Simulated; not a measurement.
A run of the program is set up as follows.

Contents of input.yaml:

```yaml
crystal:
  lattice:
    - [3.571, -0.017855, 0.0]
    - [-0.017855, 3.571, 0.0]
    - [0.0, 0.0, 3.571]
  atoms:
    - { symbol: Co, position: [0.5, 0.5, 0.0], spin: 2.0 }
    - { symbol: Co, position: [0.5, 0.0, 0.5], spin: 2.0 }
    - { symbol: Co, position: [0.0, 0.5, 0.5], spin: 2.0 }
    - { symbol: Ti, position: [0.0, 0.0, 0.0], spin: 1.0 }
hamiltonian:
  xc: pbe
  pseudopotentials: { kind: paw }
magnetization:
  spin_polarized: true
kpoints:
  mp_grid: { grid: [6, 6, 6] }
scf:
  occupations: { method: fermi_dirac, width: 0.05 }
output:
  forces: true
  stress: true
  eigenvalues: true
  write_density: true
  write_potential: true
  elf: true
  volumetric_format: npy
relax:
  f_tol: 0.01
  max_steps: 40
```

Potentials or basis: built-in PAW.

The run is started by

```sh
$ dft run input.yaml --threads 2 --pin off --max-ram 5632MiB --backend cpu --events-out ev --progress --plain --runs-dir out
```

(1) Predict the site moments.

(2) Estimate the net moment.

(3) What does it give for the band gap on the k mesh?

(4) What does it give for the absolute moment?

Answers

(1) Co +1.07; Ti -0.34 μB.

(2) 2.64 μB per cell.

(3) none (metal or under the smearing width).

(4) 3.80 μB per cell.

Caveat: the relaxation stopped at its first step, so nothing moved; the starting moments weren't kept.

The PBE relaxation behind this (4 atoms in its input) needed 14 s of wall time on 2 threads of Arm Neoverse V1, with a peak memory of 0.46 GiB. The host was shared with other jobs. The program was a development build.
